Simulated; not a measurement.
**Be2TlBO3F2: the band gap up the ladder of functionals**

An exercise on one series of results from a longer session: the logs are not shown, and one member is left open.

Program: an electronic-structure code. PAW datasets, plane waves. No spin polarisation and no zero-point or thermal motion.

### The system as given

The cell was relaxed beforehand with r2SCAN+rVV10.

The symmetry is R32 (No. 155, trigonal); conventional cell a = 4.438 Å, c = 19.079 Å, 12.05 Å³ an atom. Around Be lie 1 F at 1.53 Å and 3 O at 1.63 Å; around Tl lie 6 F at 2.79 Å; around B lie 3 O at 1.37 Å; around O lie 1 B at 1.37 Å and 2 Be at 1.63 Å; around F lie 1 Be at 1.53 Å.

Coordinates:

```cif
data_structure
_symmetry_space_group_name_H-M 'P 1'
_symmetry_Int_Tables_number 1
_cell_length_a 6.8565
_cell_length_b 6.8565
_cell_length_c 6.8565
_cell_angle_alpha 37.766
_cell_angle_beta 37.766
_cell_angle_gamma 37.766
_cell_volume 108.48
loop_
_atom_site_label
_atom_site_type_symbol
_atom_site_fract_x
_atom_site_fract_y
_atom_site_fract_z
_atom_site_occupancy
Be1 Be 0.19571 0.19571 0.19571 1
Be2 Be 0.80429 0.80429 0.80429 1
Tl1 Tl 0.00000 0.00000 0.00000 1
B1 B 0.50000 0.50000 0.50000 1
O1 O 0.19115 0.50000 0.80885 1
O2 O 0.80885 0.19115 0.50000 1
O3 O 0.50000 0.80885 0.19115 1
F1 F 0.27589 0.27589 0.27589 1
F2 F 0.72411 0.72411 0.72411 1
```

Set-up of the first run:

Contents of input.yaml:

```yaml
crystal:
  lattice:
    - [2.2190403828, 1.2811635623, 6.359734114]
    - [-2.2190403828, 1.2811635623, 6.359734114]
    - [0.0, -2.5623271247, 6.359734114]
  atoms:
    - { symbol: Be, position: [0.1957126625, 0.1957126625, 0.1957126625] }
    - { symbol: Be, position: [0.8042873375, 0.8042873375, 0.8042873375] }
    - { symbol: Tl, position: [0.0, 0.0, 0.0] }
    - { symbol: B, position: [0.5, 0.5, 0.5] }
    - { symbol: O, position: [0.191152534, 0.5, 0.808847466] }
    - { symbol: O, position: [0.808847466, 0.191152534, 0.5] }
    - { symbol: O, position: [0.5, 0.808847466, 0.191152534] }
    - { symbol: F, position: [0.275893756, 0.275893756, 0.275893756] }
    - { symbol: F, position: [0.724106244, 0.724106244, 0.724106244] }
kpoints:
  mp_grid: { grid: [8, 8, 8] }
  band_path:
    path:
      - [[0.0, 0.0, 0.0], [0.5, 0.5, 0.5], [0.8062788042234, 0.1937211957766, 0.5]]
      - [[0.5, -0.1937211957766, 0.1937211957766], [0.5, 4.195689164991e-17, -2.87221012715e-17], [0.0, 0.0, 0.0], [0.3468605978883, -0.3468605978883, -4.315595011809e-36]]
      - [[0.6531394021117, 1.323479037841e-17, 0.3468605978883], [0.5, 1.323479037841e-17, 0.5], [0.0, 0.0, 0.0]]
    npoints: 10
hamiltonian:
  xc: pbe
scf:
  occupations: { method: fermi_dirac, width: 0.02 }
  n_extra_bands: 6
output:
  forces: true
  stress: true
  eigenvalues: true
```

On the command line:

```console
> dft run input.yaml --threads 2 --pin off --max-ram 18432MiB --backend cpu --events-out ev --progress --plain --runs-dir out
```

Steps of the session up to this table: PBE band path; Single point with r2SCAN; Single point with HSE06; PBE+SOC; One-shot GW from PBE; PBE0.

One table of the session follows, with a row left open; its other results are not shown here.

| level | gap (eV) |
| --- | --- |
| PBE | 4.33 |
| r2SCAN | 4.66 |
| HSE06 | 5.43 |
| PBE+SOC | 4.14 |
| G0W0@PBE (323 empty bands) | 6.70 |
| PBE0 | ? |

Estimate the missing values for PBE0.

The run gave: gap (eV): 6.15. In the column «gap (eV)» it lies between HSE06 (5.43) and G0W0@PBE (323 empty bands) (6.70).

Meshes: PBE 8×8×8, r2SCAN 8×8×8, HSE06 4×4×4, PBE+SOC 8×8×8, PBE0 4×4×4

Against G0W0@PBE, PBE is short by 2.37 eV, at 65 % of it, and r2SCAN 70 %. PBE0 lies 0.72 eV above HSE06, which differs from it by screening the long-range exchange. G0W0 values are finite-basis, finite-mesh values.

To keep in mind: Warnings in the runs' records: stress exchange threshold loose, stress scf threshold loose.

Wall-clock times with 9 atoms in the input, where recorded: PBE band structure, 14 s; r2SCAN single point, 23 s. They ran on 2 threads (processor not recorded). This isn't a like-for-like benchmark. The program was a development build.
